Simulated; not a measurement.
A run of the program is set up as follows.

The input input.yaml:

```yaml
crystal:
  lattice:
    - [-1.47266412, 1.47266412, 5.91195787]
    - [1.47266412, -1.47266412, 5.91195787]
    - [1.47266412, 1.47266412, -5.91195787]
  atoms:
    - { symbol: Ag, position: [-0.007065, -0.015262, -0.02826] }
    - { symbol: Ti, position: [0.679315, 0.655971, -0.001916] }
    - { symbol: Ti, position: [0.331658, 0.319284, -0.00311] }
hamiltonian:
  xc: pbesol
  pseudopotentials: { kind: paw }
kpoints:
  mp_grid: { grid: [13, 13, 13] }
scf:
  occupations: { method: fermi_dirac, width: 0.05 }
output:
  forces: true
  stress: true
  eigenvalues: true
  write_density: true
  write_potential: true
  elf: true
  volumetric_format: npy
```

Potentials or basis: built-in PAW.

Run with:

```bash
$ dft run input.yaml --threads 2 --pin off --max-ram 5632MiB --backend cpu --events-out ev --progress --plain --runs-dir out
```

(1) Estimate the pressure.

(2) What does it give for the largest force?

(3) Estimate the band gap on the k mesh.

Answers

(1) -3.4 GPa.

(2) 0.327 eV/Å.

(3) none (metal or under the smearing width).

Caveat: the PAW data sets come from PBE, with cores solved anew for the run's functional, which leaves a small shift of forces and pressure.
